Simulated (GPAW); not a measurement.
A run of GPAW 26.7.0 is set up as follows.

Contents of run.py:

```python
from ase.eos import EquationOfState
from ase.io import Trajectory, read
from ase.units import GPa
from gpaw import GPAW, PW, setup_paths

setup_paths.insert(0, '.')

atoms = read('Cu2O.cif')

traj = Trajectory('eos.traj', 'w')
volumes, energies = [], []
for x in [0.94, 0.96, 0.98, 1.0, 1.02, 1.04, 1.06]:
    a = atoms.copy()
    a.set_cell(atoms.cell * x**(1 / 3), scale_atoms=True)
    calc = GPAW(mode=PW(800),
                xc='GGA_X_PBEINT+GGA_C_PBEINT',
                kpts={'size': (5, 5, 5), 'gamma': True},
                occupations={'name': 'fermi-dirac', 'width': 0.05},
                nbands=51,
                convergence={'density': 1e-05, 'energy': 1e-05},
                maxiter=150,
                txt=f'eos-{x:.2f}.txt')
    a.calc = calc
    energies.append(a.get_potential_energy(force_consistent=True))
    volumes.append(a.get_volume())
    p = -a.get_stress()[:3].mean() / GPa
    calc.write(f'eos-{x:.2f}.gpw')
    traj.write(a)
    print(f'{x:.2f} {volumes[-1]:10.4f} A^3 {energies[-1]:14.6f} eV {p:9.3f} GPa', flush=True)

v0, e0, B = EquationOfState(volumes, energies, eos='birchmurnaghan').fit()
print(f'V0 = {v0:.4f} A^3, E0 = {e0:.6f} eV, B0 = {B / GPa:.2f} GPa')
```

Contents of Cu2O.cif:

```cif
data_Cu2O
_cell_length_a 4.26000000
_cell_length_b 4.26000000
_cell_length_c 4.26000000
_cell_angle_alpha 90.00000000
_cell_angle_beta 90.00000000
_cell_angle_gamma 90.00000000
_space_group_name_H-M_alt 'P1'
_space_group_name_Hall 'P 1'
_space_group_IT_number 1
loop_
_space_group_symop_operation_xyz
'x,y,z'
loop_
_atom_site_label
_atom_site_type_symbol
_atom_site_symmetry_multiplicity
_atom_site_Wyckoff_symbol
_atom_site_fract_x
_atom_site_fract_y
_atom_site_fract_z
_atom_site_occupancy
Cu1 Cu 1 a 0.7500000000 0.2500000000 0.7500000000 1
Cu2 Cu 1 a 0.7500000000 0.7500000000 0.2500000000 1
Cu3 Cu 1 a 0.2500000000 0.7500000000 0.7500000000 1
Cu4 Cu 1 a 0.2500000000 0.2500000000 0.2500000000 1
O1 O 1 a 0.5000000000 0.5000000000 0.5000000000 1
O2 O 1 a 0.0000000000 0.0000000000 0.0000000000 1
```

Potentials or basis: PAW data sets generated in the run's folder for this functional, pw.

Run with:

```console
$ gpaw-setup -f GGA_X_PBEINT+GGA_C_PBEINT Cu O
$ OMP_NUM_THREADS=1 python run.py
```

Task: Estimate the equilibrium volume.

Result: 13.12 Å³/atom.

Task: Estimate the bulk modulus.

Result: 120 GPa.

Task: Predict the pressure derivative of the bulk modulus.

Result: 4.6 (rough: it moves with the points fitted).

Energy against volume, from the lowest point:
```tsv
volume (Å³/atom)	energy (meV/atom)
12.112	34.13
12.369	18.26
12.627	7.66
12.885	1.72
13.142	0.00
13.400	2.17
13.658	7.55
```

Caveat: with these Cu and Au data sets, volumes or pressures lay over 1.5 % or 2 GPa off other programs in two to four cells of ten; the run has no spin polarisation.

**What was measured.**

From “Phonons, Nature of Bonding and Their Relation to Anomalous Thermal Expansion Behavior of M2O (M=Au, Ag, Cu)”, 2013, arxiv:1311.4701, for a bulk crystal of Cu2O: bulk modulus 112 GPa.

Against the measured bulk modulus of Cu2O, 112 GPa (quoted in “Phonons, Nature of Bonding and Their Relation to Anomalous Thermal Expansion Behavior of M2O (M=Au, Ag, Cu)”, 2013, arxiv:1311.4701), the calculated 120 GPa is off by +7.3 %. The fit is for a static lattice scaled at fixed shape and fixed fractional positions.

Cost: the PBEint equation of state behind this (6 atoms in its input) took 5.6 min of wall time on one thread of Arm Neoverse V1. The host was shared with other jobs, which can slow a run.
